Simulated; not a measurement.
# TiMo (Cmmm): reference runs

Aim: a first look at TiMo with PBE, on the cell as given and on a disturbed one.

All numbers are computed with an electronic-structure code; they aren't measurements. Logs are shortened: lines on timing, memory, paths and dates and some standing lists are left out, and cuts for length are marked.

## 1. The crystal as given

Symmetry: Cmmm, No. 65, orthorhombic system. The conventional cell has a = 3.187 Å, b = 4.721 Å, c = 4.251 Å, α = 90.00°, β = 90.00°, γ = 90.00°. Mo (site symmetry mmm) has 4 Ti at 2.66 Å and 4 Mo at 2.85 Å as nearest neighbours. Around Ti (site symmetry mmm) lie 4 Mo at 2.66 Å and 4 Ti at 2.85 Å.

The cell comes from a database or a generator and needn't be the stable form of this composition.

## 2. Single point, PBE

input.yaml

```yaml
crystal:
  lattice:
    - [1.593572, -2.3604228448, 0.0]
    - [1.593572, 2.3604228448, 0.0]
    - [0.0, 0.0, 4.2507215034]
  atoms:
    - { symbol: Mo, position: [0.0, 0.0, 0.0] }
    - { symbol: Ti, position: [0.5, 0.5, 0.5] }
kpoints:
  mp_grid: { grid: [10, 10, 6] }
scf:
  occupations: { method: fermi_dirac, width: 0.05 }
hamiltonian:
  xc: pbe
  pseudopotentials: { kind: all_electron, lapw: { basis_error: 0.001 } }
output:
  forces: true
  stress: true
  eigenvalues: true
  populations: true
```

Potentials or basis: all-electron LAPW, scalar-relativistic.

The run is started by

```
> dft run input.yaml --threads 1 --pin off --max-ram 3072MiB --backend cpu --events-out ev --progress --plain --runs-dir out
```

Standard output:

```text
Warning: RAYON_NUM_THREADS=1 ignored (pool sized by the plan → 1); use --threads N
Mo: projections on atomic orbitals take those of the free atom 1s2 2s2 2p6 3s2 3p6 3d10 4s2 4p6 4d5 5s1, of charge +0.00 (hamiltonian.pseudopotentials.projection_atoms)
Ti: projections on atomic orbitals take those of the free atom 1s2 2s2 2p6 3s2 3p6 3d2 4s2, of charge +0.00 (hamiltonian.pseudopotentials.projection_atoms)
LAPW: plane waves up to 8.304 Å⁻¹, error target 1.0e-3 eV per atom; small_component_spin mean_spin; Ti in spheres of 1.320 Å, 12 of its electrons in bands, Dirac shells []; Mo in spheres of 1.336 Å, 30 of its electrons in bands, Dirac shells [] (how accurate: hamiltonian.pseudopotentials.lapw.basis_error, Limitations)
Engine: dft, aarch64-unknown-linux-gnu
Pseudopotentials: kind: all_electron
Pseudopotential: Mo, LAPW, valence charge 30, lapw/all_electron/scalar/gaussian/Mo, Koelling and Harmon's equation, gaussian nucleus
Pseudopotential: Ti, LAPW, valence charge 12, lapw/all_electron/scalar/gaussian/Ti, Koelling and Harmon's equation, gaussian nucleus
Functional definition: PBE
  parameter kappa = 0.804
  parameter beta = 0.06672455060314922
  exchange = pbe_x(kappa = kappa, mu = beta*pi^2/3)
  correlation = pbe_c(beta = beta)
Crystal: 2 atoms, lattice volume = 31.978 Å³
Basis set: ecut = 262.75038609235924 eV, 301 PW (Γ), exchange–correlation at level 2
Bands: 26, of which v1, the nominal top of the filled ones, is band 21 counted from 1 (20 counted from 0)
Symmetry: 8 space group operations
Space group: Cmmm (ITA 65), of the structure as read, at distance tolerance 3.2e-5 Å
k-points: 124 of 600
Non-local potential: Mo, projectors of the file, none
Non-local potential: Ti, projectors of the file, none
Initial density: superposition of atomic densities (chi_scale 0.1, normalization cell, long waves kept (reshape's long-wave potential 0.00 eV rms))
Initial wavefunctions: plane waves of lowest kinetic energy (no species holds an atomic orbital)
Functional: x = pbe(κ = 0.804, μ = 0.2195149727645171), c = pbe(β = 0.06672455060314922)
iter 1 solved again at ethr=1.32e-2 eV; its pass at ethr=1.00e-1 eV (dr2=5.54e0 eV) is discarded
SCF iter   1: F=—  HF=-133412.734705 eV  |F-HF|=—  |Δ(HF+E_count)|=         —  Δρ=8.35e-2  dr2=5.54e0  ethr=1.32e-2  ⟨swp⟩=2.0  Hψ=20098  notcnv=0
preconditioner: auto → Kerker (q_TF=auto, 2.855 Å⁻¹)  [metal: Δε(μ)=0.028 eV  Ē_g=4.443 eV  σ=0.050 eV  W_gap=0.14  n_scr=16 (ndim 8)  ℏωp=20.8 eV  f_vac=0.000  D(μ)=3.11/eV (n_scr^D=36)]
SCF iter   2: F=—  HF=-133412.847571 eV  |F-HF|=—  |Δ(HF+E_count)|=   1.13e-1  Δρ=8.34e-2  dr2=6.55e0  ethr=1.32e-2  ⟨swp⟩=2.1  Hψ=9435  notcnv=0
iter 3 solved again at ethr=2.67e-4 eV; its pass at ethr=1.32e-2 eV (dr2=1.12e-1 eV) is discarded
SCF iter   3: F=—  HF=-133411.407405 eV  |F-HF|=—  |Δ(HF+E_count)|=    1.44e0  Δρ=2.00e-2  dr2=1.12e-1  ethr=2.67e-4  ⟨swp⟩=2.0  Hψ=16280  notcnv=0
SCF iter   4: F=—  HF=-133411.349444 eV  |F-HF|=—  |Δ(HF+E_count)|=         —  Δρ=5.94e-3  dr2=1.47e-2  ethr=2.66e-4  ⟨swp⟩=2.1  Hψ=10427  notcnv=0
the basis was enlarged: its passes take 319.3 KiB over the memory plan, 1 of 1 planned eigensolver slots
SCF iter   5: F=—  HF=-133411.359647 eV  |F-HF|=—  |Δ(HF+E_count)|=   1.02e-2  Δρ=7.29e-3  dr2=1.55e-2  ethr=3.49e-5  ⟨swp⟩=3.0  Hψ=10958  notcnv=0
SCF iter   6: F=—  HF=-133411.346728 eV  |F-HF|=—  |Δ(HF+E_count)|=   1.29e-2  Δρ=3.68e-3  dr2=4.12e-3  ethr=3.49e-5  ⟨swp⟩=2.0  Hψ=9852  notcnv=0
SCF iter   7: F=—  HF=-133411.343677 eV  |F-HF|=—  |Δ(HF+E_count)|=   3.05e-3  Δρ=1.18e-3  dr2=5.50e-4  ethr=9.82e-6  ⟨swp⟩=2.0  Hψ=9856  notcnv=0
SCF iter   8: F=—  HF=-133411.343335 eV  |F-HF|=—  |Δ(HF+E_count)|=   3.42e-4  Δρ=2.84e-4  dr2=2.73e-5  ethr=1.31e-6  ⟨swp⟩=2.0  Hψ=9861  notcnv=0
SCF iter   9: F=—  HF=-133411.343312 eV  |F-HF|=—  |Δ(HF+E_count)|=   2.22e-5  Δρ=4.68e-5  dr2=9.07e-7  ethr=6.50e-8  ⟨swp⟩=2.0  Hψ=9859  notcnv=0
SCF iter  10: F=—  HF=-133411.343312 eV  |F-HF|=—  |Δ(HF+E_count)|=   2.86e-7  Δρ=2.03e-5  dr2=3.82e-7  ethr=2.16e-9  ⟨swp⟩=2.0  Hψ=9862  notcnv=0
SCF iter  11: F=-133411.343312 eV  HF=-133411.343312 eV  |F-HF|=3.75e-8  |Δ(HF+E_count)|=   5.24e-8  Δρ=4.77e-6  dr2=1.49e-8  ethr=9.08e-10  ⟨swp⟩=2.0  Hψ=9859  notcnv=0
SCF 1 converged in 11 iterations: F = -133411.343312 eV  dr2 = 1.49e-8
SCF converged after 11 iterations
Free energy (F): -133411.343312 eV
Harris-Foulkes:  -133411.343312 eV  (|F-HF|=3.75e-8)
Internal energy: -133411.325191 eV  (E = F + TS)
E sigma→0 (E₀):  -133411.334252 eV
Entropy (-TS):   -0.018121 eV (-9.060 meV/atom)
Fermi energy:    18.554568 eV
--- Per-component energies (eV) ---
  E_band       = -4294.839121
  E_kinetic    = 137635.304963
  E_xc         = -4520.000730
  E_electrostatic = -266526.629425  (all electrons and nuclei)
  E_smearing   = -0.018121  (= −TS)
  E_closure    = 0.000000  (closes the sum)
  E_atoms      = -133393.544275  (free atoms, spherical and without spin; not in F)
  Σ components = -133411.343312   (vs F -133411.343312, Δ=0.00e0)
  Basis errors (estimates in eV, not in F): energy 2.2e-4 per atom: plane waves 1.8e-4 (9.5e-5 summed), levels above the bands 5.2e-23, relativity 3.4e-8, radial functions 4.2e-5, core shells 3.6e-7; eigenvalues (radial functions only) 1.4e-6; not estimated: angular momenta, meshes, grids; target (lapw.basis_error) 1.0e-3; muffin-tin radii Ti 1.320 Å, Mo 1.336 Å
--- Forces (eV/Å), atoms counted from 1 ---
  atom   1  Mo     0.00000000     0.00000000     0.00000000
  atom   2  Ti    -0.00000000     0.00000000     0.00000000
  max |Σ_I F_I| component: 3.94e-31 eV/Å
--- Stress (GPa, compression-positive) ---
       -0.144686       0.000000       0.000000
        0.000000      -1.613128       0.000000
        0.000000       0.000000       0.904589
  P = ⅓ Tr σ = -0.2844 GPa (-2.844 kbar)
--- Band table (eV; the first three rows and the last of 124) ---
  k-point 0: bands = ["-356.5451", "-356.5281", "-356.5201", "-198.4245", "-198.4241", "-198.4118", "-198.4001", "-198.3819", "-41.7584", "-37.7798", "-16.0528", "-15.5569", "-15.3940", "-13.8290", "-13.8184", "-13.7799", "12.2698", "14.7839", "16.8444", "18.0958", "18.5544", "19.6407", "20.9109", "20.9385", "21.2829", "21.4719"]
  k-point 1: bands = ["-356.5451", "-356.5281", "-356.5201", "-198.4245", "-198.4241", "-198.4118", "-198.4001", "-198.3819", "-41.7574", "-37.7817", "-16.0102", "-15.5486", "-15.3938", "-13.8721", "-13.8400", "-13.7799", "12.5721", "14.8813", "16.9376", "18.3725", "18.6555", "19.4804", "20.1981", "20.8605", "21.1094", "21.2962"]
  k-point 2: bands = ["-356.5451", "-356.5281", "-356.5201", "-198.4245", "-198.4241", "-198.4118", "-198.4001", "-198.3819", "-41.7553", "-37.7855", "-15.9181", "-15.5317", "-15.3935", "-13.9863", "-13.8622", "-13.7798", "13.3749", "14.9923", "17.1634", "18.6629", "19.1247", "19.1634", "19.2339", "20.3482", "20.7633", "20.8967"]
  k-point 123: bands = ["-356.5451", "-356.5281", "-356.5201", "-198.4245", "-198.4241", "-198.4118", "-198.4001", "-198.3819", "-41.6159", "-37.6817", "-16.2346", "-15.8304", "-15.7211", "-14.3402", "-14.0761", "-13.9468", "15.3372", "15.8124", "17.0118", "17.4198", "18.6361", "19.6847", "19.8251", "20.4994", "22.5528", "22.8131"]
--- Löwdin populations: 2 sites ---
  site symbol       q [e]
     0     Mo     42.2345
     1     Ti     21.6242
  spilling = 0.002208 (of n_electrons = 64.000000)
```

It took 55 s on 1 thread of Arm Neoverse N1, shared host; peak memory 0.48 GiB.

Results:

| Property | Result |
| --- | --- |
| Free energy | -133411.3433 eV |
| Pressure | -0.3 GPa |
| Band gap on the k mesh | none (metal or under the smearing width) |
| Loewdin charges | Mo -0.23; Ti +0.38 e |

Caveat: the atomic charges don't sum to the cell's charge.

## 3. Equation of state, PBE

Potentials or basis: all-electron LAPW, scalar-relativistic.

No new run: the results of the series are fitted here.

Results:

| Quantity | Value |
| --- | --- |
| Equilibrium volume | 15.96 Å³/atom |
| Bulk modulus at fixed shape and positions | 175 GPa |
| Pressure derivative of the bulk modulus | 3.8 |

Energy against volume, from the lowest point:
| volume (Å³/atom) | energy (meV/atom) |
| --- | --- |
| 15.030 | 32.71 |
| 15.350 | 13.65 |
| 15.669 | 3.01 |
| 15.989 | 0.00 |
| 16.309 | 3.92 |
| 16.629 | 14.14 |
| 16.948 | 30.08 |

Caveat: the cell was scaled at fixed shape and fractional positions, which overstates the stiffness of a crystal with free parameters, most of all of layers and chains.

## 4. Single point, PBE (atoms moved at random, drawn with an rms of 0.05 Å)

Edit input.yaml of step 2 so:

```diff
@@ -6,4 +6,4 @@
   atoms:
-    - { symbol: Mo, position: [0.0, 0.0, 0.0] }
-    - { symbol: Ti, position: [0.5, 0.5, 0.5] }
+    - { symbol: Mo, position: [0.00842, 0.004807, 0.005631] }
+    - { symbol: Ti, position: [0.50073, 0.49163, 0.498879] }
 kpoints:
```

Potentials or basis: all-electron LAPW, scalar-relativistic.

The run is started by

```
> dft run input.yaml --threads 1 --pin off --max-ram 3072MiB --backend cpu --events-out ev --progress --plain --runs-dir out
```

Standard output:

```text
Warning: RAYON_NUM_THREADS=1 ignored (pool sized by the plan → 1); use --threads N
Mo: projections on atomic orbitals take those of the free atom 1s2 2s2 2p6 3s2 3p6 3d10 4s2 4p6 4d5 5s1, of charge +0.00 (hamiltonian.pseudopotentials.projection_atoms)
Ti: projections on atomic orbitals take those of the free atom 1s2 2s2 2p6 3s2 3p6 3d2 4s2, of charge +0.00 (hamiltonian.pseudopotentials.projection_atoms)
LAPW: plane waves up to 8.437 Å⁻¹, error target 1.0e-3 eV per atom; small_component_spin mean_spin; Ti in spheres of 1.298 Å, 12 of its electrons in bands, Dirac shells []; Mo in spheres of 1.316 Å, 30 of its electrons in bands, Dirac shells [] (how accurate: hamiltonian.pseudopotentials.lapw.basis_error, Limitations)
[... 9 set-up lines as earlier in the session ...]
Crystal: 2 atoms, lattice volume = 31.978 Å³
Basis set: ecut = 271.1921181057813 eV, 321 PW (Γ), exchange–correlation at level 2
Bands: 26, of which v1, the nominal top of the filled ones, is band 21 counted from 1 (20 counted from 0)
Symmetry: 1 space group operations
Space group: P1 (ITA 1), of the structure as read, at distance tolerance 3.2e-5 Å
k-points: 304 of 600 (time reversal used)
[... 5 set-up lines as earlier in the session ...]
iter 1 solved again at ethr=1.36e-2 eV; its pass at ethr=1.00e-1 eV (dr2=5.72e0 eV) is discarded
SCF iter   1: F=—  HF=-133412.728814 eV  |F-HF|=—  |Δ(HF+E_count)|=         —  Δρ=8.54e-2  dr2=5.72e0  ethr=1.36e-2  ⟨swp⟩=2.0  Hψ=49307  notcnv=0
preconditioner: auto → Kerker (q_TF=auto, 2.855 Å⁻¹)  [metal: Δε(μ)=0.002 eV  Ē_g=4.446 eV  σ=0.050 eV  W_gap=0.01  n_scr=16 (ndim 8)  ℏωp=20.8 eV  f_vac=0.000  D(μ)=3.18/eV (n_scr^D=40)]
SCF iter   2: F=—  HF=-133412.744638 eV  |F-HF|=—  |Δ(HF+E_count)|=   1.58e-2  Δρ=8.20e-2  dr2=6.28e0  ethr=1.36e-2  ⟨swp⟩=2.1  Hψ=23130  notcnv=0
iter 3 solved again at ethr=2.59e-4 eV; its pass at ethr=1.36e-2 eV (dr2=1.09e-1 eV) is discarded
SCF iter   3: F=—  HF=-133411.395592 eV  |F-HF|=—  |Δ(HF+E_count)|=    1.35e0  Δρ=2.07e-2  dr2=1.09e-1  ethr=2.59e-4  ⟨swp⟩=2.0  Hψ=39970  notcnv=0
SCF iter   4: F=—  HF=-133411.339798 eV  |F-HF|=—  |Δ(HF+E_count)|=         —  Δρ=6.40e-3  dr2=1.55e-2  ethr=2.59e-4  ⟨swp⟩=2.0  Hψ=25545  notcnv=0
the basis was enlarged: its passes take 319.9 KiB over the memory plan, 1 of 1 planned eigensolver slots
SCF iter   5: F=—  HF=-133411.353672 eV  |F-HF|=—  |Δ(HF+E_count)|=   1.39e-2  Δρ=7.55e-3  dr2=1.80e-2  ethr=3.70e-5  ⟨swp⟩=3.0  Hψ=26684  notcnv=0
SCF iter   6: F=—  HF=-133411.339586 eV  |F-HF|=—  |Δ(HF+E_count)|=   1.41e-2  Δρ=3.18e-3  dr2=3.29e-3  ethr=3.70e-5  ⟨swp⟩=2.0  Hψ=24191  notcnv=0
SCF iter   7: F=—  HF=-133411.337529 eV  |F-HF|=—  |Δ(HF+E_count)|=   2.06e-3  Δρ=1.01e-3  dr2=5.68e-4  ethr=7.83e-6  ⟨swp⟩=2.0  Hψ=24195  notcnv=0
SCF iter   8: F=—  HF=-133411.337349 eV  |F-HF|=—  |Δ(HF+E_count)|=   1.79e-4  Δρ=2.32e-4  dr2=2.02e-5  ethr=1.35e-6  ⟨swp⟩=2.0  Hψ=24190  notcnv=0
SCF iter   9: F=—  HF=-133411.337339 eV  |F-HF|=—  |Δ(HF+E_count)|=   1.08e-5  Δρ=4.30e-5  dr2=8.50e-7  ethr=4.80e-8  ⟨swp⟩=2.0  Hψ=24190  notcnv=0
SCF iter  10: F=—  HF=-133411.337338 eV  |F-HF|=—  |Δ(HF+E_count)|=   3.15e-7  Δρ=1.70e-5  dr2=2.44e-7  ethr=2.02e-9  ⟨swp⟩=2.0  Hψ=24192  notcnv=0
SCF iter  11: F=-133411.337338 eV  HF=-133411.337338 eV  |F-HF|=3.90e-9  |Δ(HF+E_count)|=   3.47e-8  Δρ=2.67e-6  dr2=2.41e-9  ethr=5.82e-10  ⟨swp⟩=2.0  Hψ=24190  notcnv=0
SCF 1 converged in 11 iterations: F = -133411.337338 eV  dr2 = 2.41e-9
SCF converged after 11 iterations
Free energy (F): -133411.337338 eV
Harris-Foulkes:  -133411.337338 eV  (|F-HF|=3.90e-9)
Internal energy: -133411.319198 eV  (E = F + TS)
E sigma→0 (E₀):  -133411.328268 eV
Entropy (-TS):   -0.018140 eV (-9.070 meV/atom)
Fermi energy:    18.558020 eV
--- Per-component energies (eV) ---
  E_band       = -4294.844895
  E_kinetic    = 137635.308536
  E_xc         = -4520.013440
  E_electrostatic = -266526.614294  (all electrons and nuclei)
  E_smearing   = -0.018140  (= −TS)
  E_closure    = 0.000000  (closes the sum)
  E_atoms      = -133393.544275  (free atoms, spherical and without spin; not in F)
  Σ components = -133411.337338   (vs F -133411.337338, Δ=0.00e0)
  Basis errors (estimates in eV, not in F): energy 2.3e-4 per atom: plane waves 1.9e-4 (1.0e-4 summed), levels above the bands 3.0e-23, relativity 3.5e-8, radial functions 3.5e-5, core shells 5.8e-7; eigenvalues (radial functions only) 8.5e-7; not estimated: angular momenta, meshes, grids; target (lapw.basis_error) 1.0e-3; muffin-tin radii Ti 1.298 Å, Mo 1.316 Å
--- Forces (eV/Å), atoms counted from 1 ---
  atom   1  Mo    -0.20521599    -0.03927052    -0.16163756
  atom   2  Ti     0.20521586     0.03926978     0.16164098
  max |Σ_I F_I| component: 3.43e-6 eV/Å
--- Stress (GPa, compression-positive) ---
       -0.099889      -0.022743       0.051239
       -0.022743      -1.534931       0.015426
        0.051239       0.015426       1.000115
  P = ⅓ Tr σ = -0.2116 GPa (-2.116 kbar)
--- Band table (eV; the first three rows and the last of 304) ---
  k-point 0: bands = ["-356.5451", "-356.5283", "-356.5204", "-198.4247", "-198.4242", "-198.4119", "-198.4003", "-198.3823", "-41.7591", "-37.7778", "-16.0555", "-15.5582", "-15.3941", "-13.8278", "-13.8162", "-13.7771", "12.2709", "14.7837", "16.8437", "18.0966", "18.5507", "19.6400", "20.9080", "20.9363", "21.2753", "21.4724"]
  k-point 1: bands = ["-356.5451", "-356.5283", "-356.5204", "-198.4247", "-198.4242", "-198.4119", "-198.4003", "-198.3823", "-41.7581", "-37.7797", "-16.0129", "-15.5501", "-15.3939", "-13.8703", "-13.8384", "-13.7770", "12.5731", "14.8802", "16.9361", "18.3728", "18.6501", "19.4789", "20.1975", "20.8592", "21.1041", "21.3074"]
  k-point 2: bands = ["-356.5451", "-356.5283", "-356.5204", "-198.4247", "-198.4242", "-198.4119", "-198.4003", "-198.3823", "-41.7561", "-37.7836", "-15.9209", "-15.5335", "-15.3937", "-13.9842", "-13.8604", "-13.7770", "13.3755", "14.9904", "17.1597", "18.6406", "19.1126", "19.1428", "19.2756", "20.3503", "20.7578", "20.9080"]
  k-point 303: bands = ["-356.5451", "-356.5283", "-356.5204", "-198.4247", "-198.4242", "-198.4119", "-198.4003", "-198.3823", "-41.6165", "-37.6798", "-16.2350", "-15.8324", "-15.7239", "-14.3374", "-14.0740", "-13.9448", "15.3336", "15.8105", "17.0051", "17.4216", "18.6231", "19.6036", "19.9224", "20.5181", "22.5498", "22.8170"]
--- Löwdin populations: 2 sites ---
  site symbol       q [e]
     0     Mo     42.2340
     1     Ti     21.6247
  spilling = 0.002208 (of n_electrons = 64.000000)
```

populations.tsv:

```text
# site	symbol	l	j	q
# orbitals = lowdin
# n_electrons = 64.000000
# spilling = 0.002208
# projection_atom_Mo: 1s2 2s2 2p6 3s2 3p6 3d10 4s2 4p6 4d5 5s1
# projection_atom_Ti: 1s2 2s2 2p6 3s2 3p6 3d2 4s2
0	Mo	0_1S	-	1.999996
0	Mo	0_2S	-	1.999816
0	Mo	0_3S	-	1.996817
0	Mo	0_4S	-	1.944789
0	Mo	0_5S	-	0.839071
0	Mo	1_2P	-	5.999999
0	Mo	1_3P	-	5.999885
0	Mo	1_4P	-	5.980439
0	Mo	2_3D	-	9.999975
0	Mo	2_4D	-	5.473211
1	Ti	0_1S	-	1.999968
1	Ti	0_2S	-	1.998176
1	Ti	0_3S	-	1.953783
1	Ti	0_4S	-	0.740340
1	Ti	1_2P	-	5.999976
1	Ti	1_3P	-	5.988211
1	Ti	2_3D	-	2.944242
```

It took 3.8 min on 1 thread of Arm Neoverse N1, shared host; peak memory 0.74 GiB.

What came out:

```
Free energy            : -133411.3373 eV
Pressure               : -0.2 GPa
Largest force          : 0.264 eV/Å
Band gap on the k mesh : none (metal or under the smearing width)
Loewdin charges        : Mo -0.23; Ti +0.38 e
```

Forces on the atoms (eV/Å):
```
Mo  -0.205 -0.039 -0.162
Ti   0.205  0.039  0.162
```

Levels at points of the mesh, in eV from the Fermi level:
| k point | band 18 | band 19 | band 20 | band 21 | band 22 | band 23 | band 24 | band 25 |
| --- | --- | --- | --- | --- | --- | --- | --- | --- |
| (0.00, 0.00, 0.00) | -3.77 | -1.71 | -0.46 | -0.01 | 1.08 | 2.35 | 2.38 | 2.72 |
| (0.00, 0.00, -0.50) | -3.77 | -1.25 | -0.38 | 0.36 | 0.86 | 1.24 | 1.54 | 2.09 |
| (0.00, -0.50, 0.00) | -1.90 | -1.77 | -1.34 | -0.25 | 0.11 | 1.68 | 2.42 | 3.07 |
| (0.00, -0.50, -0.50) | -3.69 | -1.80 | -1.19 | 1.55 | 2.04 | 2.65 | 2.68 | 3.19 |
| (-0.50, 0.00, 0.00) | -1.90 | -1.77 | -1.34 | -0.25 | 0.11 | 1.68 | 2.43 | 3.07 |
| (-0.50, 0.00, -0.50) | -3.69 | -1.80 | -1.19 | 1.55 | 2.04 | 2.65 | 2.68 | 3.19 |
| (-0.50, -0.50, 0.00) | -3.53 | -3.22 | -1.84 | 0.99 | 3.23 | 3.67 | 3.69 | 4.30 |
| (-0.50, -0.50, -0.50) | -2.75 | -1.55 | -1.14 | 0.07 | 1.05 | 1.36 | 1.96 | 3.99 |

Caveat: the atomic charges don't sum to the cell's charge.

## 5. The runs side by side

```csv
task,cell,cutoff (eV),basis error allowed,gap on the mesh (eV),pressure (GPa)
single point,as given,263,0.001 eV/atom,none,-0.3
equation of state,as given,-,0.0005 eV/atom,-,-
single point,"atoms moved at random, drawn with an rms of 0.05 Å",271,0.001 eV/atom,none,-0.2
```

Alike in all rows: level PBE; potentials or basis all-electron LAPW, scalar-relativistic; no spin polarisation; k mesh 10 × 10 × 6; smearing fermi-dirac 0.05 eV.

Caveats: the cell was scaled at fixed shape and fractional positions, which overstates the stiffness of a crystal with free parameters, most of all of layers and chains (some runs).

Compare energies only between runs with the same functional and basis.
